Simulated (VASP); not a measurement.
# HfSiO4 (Hafnon) (I4_1/amd) in VASP: further runs, part 3 of 3

VASP 6.6.1. Earlier steps stand in the parts before.

## 6. Relaxation of cell and atoms, LDA

This run uses another cell than the first one, of 10.43 Å³/atom, 0.952 times its volume.

The input, INCAR:

```
SYSTEM = HfSiO4
PREC = Accurate
ENCUT = 600
EDIFF = 1E-7
ISMEAR = 0
SIGMA = 0.03
LREAL = .False.
LASPH = .True.
NELM = 80
ALGO = Normal
ISIF = 3
LWAVE = .False.
LCHARG = .False.
GGA = CA
IBRION = 2
NSW = 90
EDIFFG = -0.005
KPAR = 4
```

The input, KPOINTS:

```
Automatic mesh
0
Gamma
  6 6 6
  0 0 0
```

The input, POSCAR:

```
HfSiO4                                  
1.0
   -3.2514295970      3.2514295970      2.9585487678
    3.2514295970     -3.2514295970      2.9585487678
    3.2514295970      3.2514295970     -2.9585487678
  Hf              Si              O             
     2     2     8
Direct
     0.7500000000000000    0.2500000000000000    0.5000000000000000
     0.0000000000000000    0.0000000000000000    0.0000000000000000
     0.2500000000000000    0.7500000000000000    0.5000000000000000
     0.5000000000000000    0.5000000000000000    0.0000000000000000
     0.1320157975467836    0.3175709705946690    0.8144448269521146
     0.0675709705946690    0.7531261436425543    0.6855551730478854
     0.5031261436425543    0.3175709705946690    0.1855551730478854
     0.0675709705946689    0.3820157975467836    0.3144448269521147
     0.6179842024532163    0.9324290294053312    0.6855551730478854
     0.6824290294053312    0.8679842024532163    0.1855551730478854
     0.2468738563574457    0.9324290294053312    0.3144448269521147
     0.6824290294053312    0.4968738563574457    0.8144448269521146
```

Potentials or basis: VASP PAW LDA potentials, release 64 (Hf_pv, Si, O).

Run with:

```
$ cat potpaw_LDA.64/Hf_pv/POTCAR potpaw_LDA.64/Si/POTCAR potpaw_LDA.64/O/POTCAR > POTCAR
$ mpirun -np 4 vasp_std > vasp.out
```

OUTCAR:

```text
SYSTEM = HfSiO4
   PREC = Accurate
   ENCUT = 600
   EDIFF = 1E-7
   ISMEAR = 0
   LREAL = .False.
   LASPH = .True.
   NELM = 80
   ISIF = 3
   GGA = CA
   IBRION = 2
   NSW = 90
   EDIFFG = -0.005

 ion  position               nearest neighbor table
   1  0.750  0.250  0.500-   7 2.08  12 2.08  10 2.08   5 2.08   6 2.23  11 2.23   9 2.23   8 2.23
                             3 2.96   3 2.96   2 3.57   2 3.57   2 3.57   2 3.57
   2  0.000  0.000  0.000-   6 2.08  11 2.08   9 2.08   8 2.08   7 2.23  12 2.23   5 2.23  10 2.23
                             4 2.96   4 2.96   1 3.57   1 3.57   1 3.57   1 3.57
   3  0.250  0.750  0.500-   8 1.62   9 1.62   6 1.62  11 1.62   1 2.96   1 2.96
   4  0.500  0.500  0.000-   5 1.62  10 1.62   7 1.62  12 1.62   2 2.96   2 2.96
   5  0.132  0.318  0.814-   4 1.62   1 2.08   2 2.23
   6  0.068  0.753  0.686-   3 1.62   2 2.08   1 2.23
   7  0.503  0.318  0.186-   4 1.62   1 2.08   2 2.23
   8  0.068  0.382  0.314-   3 1.62   2 2.08   1 2.23
   9  0.618  0.932  0.686-   3 1.62   2 2.08   1 2.23
  10  0.682  0.868  0.186-   4 1.62   1 2.08   2 2.23
  11  0.247  0.932  0.314-   3 1.62   2 2.08   1 2.23
  12  0.682  0.497  0.814-   4 1.62   1 2.08   2 2.23

  LATTYP: Found a body centered tetragonal cell.
 ALAT       =     6.5028591940
 C/A-ratio  =     0.9099224447

  Lattice vectors:

 A1 = (  -3.2514295970,   3.2514295970,   2.9585487678)
 A2 = (   3.2514295970,  -3.2514295970,   2.9585487678)
 A3 = (   3.2514295970,   3.2514295970,  -2.9585487678)

Analysis of symmetry for initial positions (statically):
=====================================================================
 Subroutine PRICEL returns:
 Original cell was already a primitive cell.

 Routine SETGRP: Setting up the symmetry group for a
 body centered tetragonal supercell.

 Subroutine GETGRP returns: Found 16 space group operations
 (whereof  8 operations were pure point group operations)
 out of a pool of 16 trial point group operations.

The static configuration has the point symmetry D_2d.
 The point group associated with its full space group is D_4h.

Analysis of symmetry for dynamics (positions and initial velocities):
[... 158 lines left out ...]
   LHFCALC =     F    Hartree Fock is set to
   AEXX    =    0.0000 exact exchange contribution
   IVDW    =     0    specifies the selected vdW correction
   LEPSILON=     F    determine dielectric tensor
   LRPA    =     F    only Hartree local field effects (RPA)
 conjugate gradient relaxation of ions
 non-spin polarized calculation
 Gauss-broadening in eV      SIGMA  =   0.03
  energy-cutoff  :      600.00
  volume of cell :      125.11
 maximum number of plane-waves:      4204
 NGX is ok and might be reduce to    48
   NGX = 21   NGY = 21   NGZ = 21

--------------------------------------- Ionic step        1  -------------------------------------------

 number of electron      76.0000013 magnetization

 Free energy of the ion-electron system (eV)
  ---------------------------------------------------
  ext. energy  EPLUGINS =         0.00000000
  ---------------------------------------------------
  free energy    TOTEN  =      -119.09489363 eV

  energy without entropy =     -119.09489363  energy(sigma->0) =     -119.09489363

------------------------ aborting loop because EDIFF is reached ----------------------------------------

  FORCE on cell =-STRESS in cart. coord.  units (eV):
  Direction    XX          YY          ZZ          XY          YZ          ZX
  --------------------------------------------------------------------------------------
  -------------------------------------------------------------------------------------
  Total        0.1102646      0.1102646      0.0462663      0.0000000      0.0000000      0.0000000
  in kB        1.4120796      1.4120796      0.5924991      0.0000000      0.0000000      0.0000000
  external PRESSURE =       1.1388861 kB  Pullay stress =       0.0000000 kB
[... 171 lines left out ...]
--------------------------------------- Ionic step        5  -------------------------------------------

 number of electron      76.0000012 magnetization

 Free energy of the ion-electron system (eV)
  ---------------------------------------------------
  ext. energy  EPLUGINS =         0.00000000
  ---------------------------------------------------
  free energy    TOTEN  =      -119.09493039 eV

  energy without entropy =     -119.09493039  energy(sigma->0) =     -119.09493039

 E-fermi :   3.4952     XC(G=0): -11.7513

 val. band max:        3.3241990323   @ k =   0.0000   0.0000   0.0000
 cond. band min:       8.7467161012   @ k =   0.5000   0.5000   0.0000
 fundamental gap:      5.4225170689
 Fermi energy:         3.4951969218

 k-point     1 :       0.0000    0.0000    0.0000
  band No.  band energies     occupation
      1     -25.5986      2.00000
      2     -25.5986      2.00000
      3     -25.5030      2.00000
      4     -25.4904      2.00000
      5     -25.3792      2.00000
      6     -25.3792      2.00000
[... 1141 lines left out ...]
     44      10.8338      0.00000
     45      11.4586      0.00000

 [... further k-points ...]
[... 5 lines left out ...]
  --------------------------------------------------------------------------------------
  -------------------------------------------------------------------------------------
  Total       -0.0033543     -0.0033543     -0.0059754      0.0000000      0.0000000      0.0000000
  in kB       -0.0429342     -0.0429342     -0.0764835      0.0000000      0.0000000      0.0000000
  external PRESSURE =      -0.0541173 kB  Pullay stress =       0.0000000 kB
[... 27 lines left out ...]
  FREE ENERGIE OF THE ION-ELECTRON SYSTEM (eV)
  ---------------------------------------------------
  free  energy   TOTEN  =      -119.0949303950 eV

  energy  without entropy=     -119.0949303950  energy(sigma->0) =     -119.09493039

 reached required accuracy - stopping structural energy minimisation
```

OSZICAR:

```text
N       E                     dE             d eps       ncg     rms          rms(c)
DAV:   1     0.521681484690E+03    0.52168E+03   -0.46739E+04  2700   0.185E+03
DAV:   2    -0.104719277501E+03   -0.62640E+03   -0.61247E+03  3396   0.421E+02
DAV:   3    -0.135495599036E+03   -0.30776E+02   -0.30688E+02  3200   0.924E+01
DAV:   4    -0.135913551932E+03   -0.41795E+00   -0.41729E+00  3440   0.116E+01
[... 34 lines left out ...]
DAV:   1    -0.119094943415E+03   -0.22776E-04   -0.41279E-03  2790   0.359E-01    0.708E-02
DAV:   2    -0.119094936928E+03    0.64870E-05   -0.10510E-04  3339   0.563E-02    0.360E-02
DAV:   3    -0.119094930710E+03    0.62179E-05   -0.89730E-06  3316   0.189E-02    0.950E-03
DAV:   4    -0.119094930412E+03    0.29795E-06   -0.26956E-06  3192   0.893E-03    0.240E-03
DAV:   5    -0.119094930395E+03    0.17504E-07   -0.14891E-07  1770   0.217E-03
   5 F= -.11909493E+03 E0= -.11909493E+03  d E =-.978550E-05
```

CONTCAR:

```text
HfSiO4
   1.00000000000000
    -3.2523483576432963    3.2523483576432963    2.9584006294493368
     3.2523483576432963   -3.2523483576432963    2.9584006294493368
     3.2523483576432963    3.2523483576432963   -2.9584006294493368
  Hf              Si              O
     2     2     8
Direct
     0.7500000000000000    0.2500000000000000    0.5000000000000000
     0.0000000000000000    0.0000000000000000    0.0000000000000000
     0.2500000000000000    0.7500000000000000    0.5000000000000000
     0.5000000000000000    0.5000000000000000    0.0000000000000000
     0.1320120143340176    0.3175354307218430    0.8144765836121675
     0.0675354307218430    0.7530588471096756    0.6855234163878325
     0.5030588471096756    0.3175354307218430    0.1855234163878325
     0.0675354307218430    0.3820120143340177    0.3144765836121675
     0.6179879856659825    0.9324645692781570    0.6855234163878325
     0.6824645692781570    0.8679879856659825    0.1855234163878325
     0.2469411528903245    0.9324645692781570    0.3144765836121675
     0.6824645692781570    0.4969411528903245    0.8144765836121675

  0.00000000E+00  0.00000000E+00  0.00000000E+00
  0.00000000E+00  0.00000000E+00  0.00000000E+00
  0.00000000E+00  0.00000000E+00  0.00000000E+00
  0.00000000E+00  0.00000000E+00  0.00000000E+00
  0.00000000E+00  0.00000000E+00  0.00000000E+00
  0.00000000E+00  0.00000000E+00  0.00000000E+00
  0.00000000E+00  0.00000000E+00  0.00000000E+00
  0.00000000E+00  0.00000000E+00  0.00000000E+00
  0.00000000E+00  0.00000000E+00  0.00000000E+00
  0.00000000E+00  0.00000000E+00  0.00000000E+00
  0.00000000E+00  0.00000000E+00  0.00000000E+00
  0.00000000E+00  0.00000000E+00  0.00000000E+00
```

Run time: 2.3 min. Hardware: 4 MPI ranks of Intel Xeon Platinum 8488C (Sapphire Rapids), shared host; peak memory 0.37 GiB.

Results:

```yaml
Free_energy: -119.0949 eV
Relaxed_volume: 10.43 Å³/atom
Relaxed_cell: a = 5.469 Å, b = 5.469 Å, c = 5.469 Å, α = 107.02°, β = 107.02°, γ = 114.50°
Space_group_after_relaxing_to_0.05_Å: I4_1/amd (No. 141)
Energy_gained_by_relaxing: 0.0 meV/atom
Ionic_steps: 5
Pressure_after_relaxing: 0.0 GPa
Largest_force_after_relaxing: 0.004 eV/Å
Band_gap_on_the_k_mesh: 5.42 eV, indirect (least direct gap 5.81 eV)
```

Forces in eV/Å, atoms in the order of the input:
```
Hf   0.000  0.000  0.000
Hf   0.000  0.000  0.000
Si   0.000  0.000  0.000
Si   0.000  0.000  0.000
O    0.000 -0.002 -0.004
O    0.002  0.000 -0.004
O    0.000  0.002 -0.004
O   -0.002  0.000 -0.004
O    0.000  0.002  0.004
O    0.002  0.000  0.004
O    0.000 -0.002  0.004
O   -0.002  0.000  0.004
```

Final structure:
```
Hf Si O
1.0
    -3.25235    3.25235    2.95840
     3.25235   -3.25235    2.95840
     3.25235    3.25235   -2.95840
Hf Si O
2 2 8
Direct
  0.75000 0.25000 0.50000
  0.00000 0.00000 0.00000
  0.25000 0.75000 0.50000
  0.50000 0.50000 0.00000
  0.13201 0.31754 0.81448
  0.06754 0.75306 0.68552
  0.50306 0.31754 0.18552
  0.06754 0.38201 0.31448
  0.61799 0.93246 0.68552
  0.68246 0.86799 0.18552
  0.24694 0.93246 0.31448
  0.68246 0.49694 0.81448
```

Levels at points of the mesh, in eV from the valence-band top:
| k point | band 36 | band 37 | band 38 | band 39 | band 40 | band 41 |
| --- | --- | --- | --- | --- | --- | --- |
| (0.00, 0.00, 0.00) | -0.55 | -0.55 | 0.00 | 5.87 | 6.21 | 6.21 |
| (0.50, 0.00, 0.00) | -0.87 | -0.28 | -0.17 | 5.74 | 5.90 | 6.73 |
| (0.50, 0.50, 0.00) | -0.97 | -0.65 | -0.65 | 5.42 | 5.42 | 6.63 |
| (0.50, 0.50, 0.50) | -1.15 | -0.84 | -0.84 | 6.42 | 6.42 | 6.76 |

Caveat: spin-orbit coupling is left out, which moves the levels of the heavy elements. A k mesh can miss the band edges.

## 7. Summary

| level | potentials or basis | gap on the mesh (eV) | pressure (GPa) | relaxed volume (Å³/atom) |
| --- | --- | --- | --- | --- |
| PBE | VASP PAW PBE potentials, release 64 (Hf_pv, Si, O) | 5.34 | 0.0 | - |
| PBE+D3(BJ) | VASP PAW PBE potentials, release 64 (Hf_pv, Si, O) | 5.42 | 0.0 | 10.80 |
| LDA | VASP PAW LDA potentials, release 64 (Hf_pv, Si, O) | 5.42 | 0.0 | 10.43 |

Alike in all rows: task relaxation of cell and atoms; no spin polarisation; cell relaxed; k mesh 6 × 6 × 6; cutoff (eV) 600; smearing gaussian 0.03 eV.

Caveats: spin-orbit coupling is left out, which moves the levels of the heavy elements; the relaxation stopped at its first step, so nothing moved (some runs).

Absolute energies hang on the potentials; compare differences alone.
